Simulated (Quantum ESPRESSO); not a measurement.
Input of a Quantum ESPRESSO 7.5 run:

The input pw.in:

```
&CONTROL
  calculation = 'scf'
  prefix = 'pwscf'
  outdir = './tmp'
  pseudo_dir = './pseudo'
  tprnfor = .true.
  tstress = .true.
  disk_io = 'nowf'
/
&SYSTEM
  ibrav = 0
  nat = 6
  ntyp = 2
  ecutwfc = 55
  ecutrho = 440
  nbnd = 36
  occupations = 'smearing'
  smearing = 'fd'
  degauss = 0.00367493
/
&ELECTRONS
  conv_thr = 1.2d-09
  electron_maxstep = 120
  mixing_beta = 0.5
/
ATOMIC_SPECIES
W    183.8400 W_pbe_v1.2.uspp.F.UPF
Te   127.6000 Te_pbe_v1.uspp.F.UPF
CELL_PARAMETERS angstrom
   3.5615466478    0.0000000000    0.0000000000
  -1.7807733239    3.0843898738    0.0000000000
   0.0000000000    0.0000000000   14.8472257000
ATOMIC_POSITIONS crystal
W      0.6665180000    0.3387670000    0.7507170000
W      0.3290710000    0.6797440000    0.2513120000
Te     0.3402330000    0.6670370000    0.6251520000
Te     0.6450050000    0.3248940000    0.3697520000
Te     0.6672170000    0.3595940000    0.1325890000
Te     0.3451450000    0.6750510000    0.8743830000
K_POINTS automatic
9 9 2 0 0 0
```

Potentials or basis: SSSP 1.3 efficiency PBE.

Command:

```bash
$ OMP_NUM_THREADS=1 pw.x -in pw.in > pw.out
```

Question: What does it give for the band gap on the k mesh?

Answer: 0.76 eV, direct.

Question: What does it give for the pressure?

Answer: 1.6 GPa.

Question: Predict the largest force.

Answer: 1.163 eV/Å.

Forces on the atoms (eV/Å):
```
W    0.477 -0.042 -0.287
W   -0.232 -0.257 -0.085
Te  -0.230  0.095  0.521
Te   0.175  0.548  1.010
Te   0.065 -0.294 -0.928
Te  -0.255 -0.050 -0.230
```

Caveat: spin-orbit coupling is left out, which moves the levels of the heavy elements; an odd mesh through Γ misses points on the zone boundary, where band edges often lie.

Run time: the PBE single point behind this (6 atoms in its input) needed 10 min (wall time) on one thread of Arm Neoverse V1. The host was shared with other jobs, which can slow a run.
